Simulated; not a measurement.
The calculation used DFT PBE, scalar-relativistic, plane waves, PAW. Settings: cutoff 420 eV, Γ-centred meshes spaced at most about 0.3 Å⁻¹, and about 0.25 Å⁻¹ or finer for metals (2π included), Gaussian smearing. No spin polarisation in the final relaxations.

Temperature and zero-point effects are left out.

Two forms of Ti₂AlC were relaxed alike.

1.

```
CELL_PARAMETERS angstrom
2.71947 0.00000 0.00000
0.00000 3.96337 2.81531
0.00000 -3.96337 2.81531
ATOMIC_POSITIONS crystal
Ti 0.50000 0.93051 0.29374
Ti 0.50000 0.29374 0.93051
Al 0.50000 0.49131 0.49131
C 0.50000 0.84099 0.84099
```

2.

```
CELL_PARAMETERS angstrom
3.40926 0.00000 0.00000
0.00000 3.40926 0.00000
0.00000 0.00000 4.83270
ATOMIC_POSITIONS crystal
Ti 0.50000 0.50000 0.00000
Ti 0.00000 0.00000 0.50000
Al 0.50000 0.50000 0.50000
C 0.00000 0.00000 0.00000
```

Question: Which would you expect to be lower, and how large is the difference?

Answer: Cell 2 is lower, by 235 meV/atom. Cell 1 has space group Amm2 (No. 38), 15.2 Å³/atom and no gap on its mesh; cell 2 has space group P4/mmm (No. 123), 14.0 Å³/atom and no gap. Counting Al or Ti atoms around C (for each partner element, those within 1.25 times its shortest distance or 1.15 times the sum of covalent radii, where it is the nearest in units of that sum or under 1.3), cell 1 has C 3 and cell 2 has C 6. The denser one is the lower, and pressure would at first widen the difference. Even the lower one lies +0.32 eV/atom against the reference forms of the elements (uncorrected), so neither is stable at this level. In cell 1, Ti is surrounded by 1 C at 2.10 Å, 2 Al at 2.58–2.61 Å, 5 Ti at 2.72–3.02 Å and 1 C at 2.83 Å; Al is surrounded by 1 C at 1.97 Å, 4 Ti at 2.58–2.61 Å and 2 Al at 2.72 Å; C is surrounded by 1 Al at 1.97 Å and 2 Ti at 2.10 Å. In cell 2, around Ti on its first site lie 4 C at 2.41 Å, 2 Al at 2.42 Å and 12 Ti at 3.41 Å; Al is surrounded by 6 Ti at 2.41–2.42 Å; around C lie 6 Ti at 2.41–2.42 Å; 1 more site not described. Both come from invented guesses. A third cell relaxed alike, in P6_3/mmc (a Materials Project cell), lies 1.04 eV/atom below the lower of the two.

Cells relaxed within their symmetry can be saddle points.

Timing: 3 of the runs behind this (PBE cell relaxation; inputs of 4 to 8 atoms) needed 2.9 to 10 min of wall time each, on one thread of Intel Xeon at 2.5 GHz (Skylake/Cascade Lake). Launch command: `dft run input.yaml --threads 1 --pin off --max-ram 2560MiB --backend cpu --events-out ev --progress --plain --runs-dir out`. The hosts were shared, so the times are rough. The program was a development build.
